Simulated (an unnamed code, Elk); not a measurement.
# Density of states of Ta

Space group Im-3m (No. 229). a = 3.310 Å, b = 3.310 Å, c = 3.310 Å, α = 90.00°, β = 90.00°, γ = 90.00°
```tsv
atom	site	symmetry	x	y	z
Ta	2a	m-3m	0.0000	0.0000	0.0000
```

The runs use the primitive cell with vectors (-1.655, 1.655, 1.655), (1.655, -1.655, 1.655), (1.655, 1.655, -1.655) Å, to which the k mesh refers.

The cell is the one relaxed in the Materials Project (mp-50), not relaxed further here; entries there can be hypothetical.

Spin polarisation is left out, and whether a magnetic state lies lower isn't shown here.

Spin–orbit coupling is left out, though it moves levels of the heavy atoms by tenths of an eV or more.

Theory: Elk 11.2.3 with local patches, DFT, PBE, all-electron APW+lo, Dirac cores, scalar-relativistic bands.

Numerical set-up: a Γ-centred 14×14×14 k mesh, Fermi–Dirac smearing of 0.0272 eV, R·Kmax = 8 on the mean sphere radius, lmax = 10, no spin polarisation; the unnamed code's LAPW agrees with Elk's plain run of this crystal in finding no gap (where the two part, Elk's levels and gaps are left out).

Q: Which of the resolved shells contributes most within 0.3 eV of the Fermi level?

A: Ta d, with 55 % of all states there; Ta p follows with 8 %.

Q: Where is the centre of the filled Ta d states between -15 eV and the top of the filled states?

A: -1.62 eV from the Fermi level.

Q: Tabulate the density of states.

A: States per eV and cell, averaged over 0.4 eV, from -7.8 to 5.9 eV, with energies (bin centres) from the Fermi level; empty bins are left out. The partial columns, the largest 5 alone, are parts inside the muffin-tin spheres by angular momentum, or the part between the spheres (interstitial), summed over atoms of an element.
| E (eV) | total | Ta d | interstitial | Ta p | Ta s | Ta f |
| --- | --- | --- | --- | --- | --- | --- |
| -7.7 | 0.01 | 0.00 | 0.01 | 0.00 | 0.01 | 0.00 |
| -7.4 | 0.04 | 0.00 | 0.02 | 0.00 | 0.02 | 0.00 |
| -7.0 | 0.06 | 0.00 | 0.03 | 0.00 | 0.02 | 0.00 |
| -6.6 | 0.08 | 0.00 | 0.05 | 0.00 | 0.03 | 0.00 |
| -6.2 | 0.10 | 0.00 | 0.06 | 0.00 | 0.04 | 0.00 |
| -5.8 | 0.13 | 0.00 | 0.07 | 0.01 | 0.04 | 0.00 |
| -5.4 | 0.16 | 0.01 | 0.09 | 0.01 | 0.05 | 0.00 |
| -5.0 | 0.20 | 0.02 | 0.11 | 0.01 | 0.06 | 0.00 |
| -4.7 | 0.28 | 0.04 | 0.15 | 0.02 | 0.08 | 0.00 |
| -4.3 | 0.50 | 0.12 | 0.25 | 0.02 | 0.11 | 0.00 |
| -3.9 | 0.66 | 0.20 | 0.31 | 0.03 | 0.12 | 0.00 |
| -3.5 | 0.77 | 0.28 | 0.35 | 0.04 | 0.11 | 0.00 |
| -3.1 | 1.00 | 0.42 | 0.44 | 0.05 | 0.09 | 0.00 |
| -2.7 | 1.00 | 0.45 | 0.43 | 0.05 | 0.07 | 0.00 |
| -2.3 | 0.54 | 0.26 | 0.22 | 0.03 | 0.03 | 0.00 |
| -2.0 | 0.36 | 0.18 | 0.15 | 0.02 | 0.01 | 0.00 |
| -1.6 | 1.26 | 0.74 | 0.45 | 0.07 | 0.00 | 0.01 |
| -1.2 | 1.79 | 1.08 | 0.61 | 0.09 | 0.01 | 0.01 |
| -0.8 | 1.34 | 0.77 | 0.47 | 0.08 | 0.01 | 0.01 |
| -0.4 | 1.61 | 0.86 | 0.58 | 0.14 | 0.02 | 0.02 |
| 0.0 | 1.58 | 0.86 | 0.55 | 0.13 | 0.02 | 0.02 |
| 0.4 | 0.98 | 0.56 | 0.33 | 0.08 | 0.01 | 0.01 |
| 0.7 | 0.49 | 0.26 | 0.17 | 0.05 | 0.01 | 0.01 |
| 1.1 | 0.26 | 0.14 | 0.09 | 0.03 | 0.00 | 0.00 |
| 1.5 | 0.27 | 0.18 | 0.07 | 0.01 | 0.00 | 0.01 |
| 1.9 | 0.44 | 0.30 | 0.11 | 0.01 | 0.01 | 0.01 |
| 2.3 | 0.70 | 0.48 | 0.17 | 0.02 | 0.01 | 0.02 |
| 2.7 | 0.80 | 0.57 | 0.19 | 0.02 | 0.01 | 0.02 |
| 3.1 | 0.94 | 0.69 | 0.20 | 0.02 | 0.01 | 0.02 |
| 3.4 | 1.13 | 0.85 | 0.22 | 0.02 | 0.01 | 0.02 |
| 3.8 | 1.13 | 0.88 | 0.20 | 0.02 | 0.01 | 0.02 |
| 4.2 | 1.06 | 0.86 | 0.17 | 0.01 | 0.01 | 0.01 |
| 4.6 | 1.51 | 1.24 | 0.21 | 0.02 | 0.02 | 0.01 |
| 5.0 | 2.19 | 1.78 | 0.31 | 0.04 | 0.04 | 0.02 |
| 5.4 | 1.11 | 0.83 | 0.18 | 0.05 | 0.03 | 0.02 |
| 5.8 | 0.58 | 0.40 | 0.11 | 0.04 | 0.02 | 0.01 |

Wall times: unnamed code, 13 s, on one thread (processor not recorded). The unnamed code was a development build.
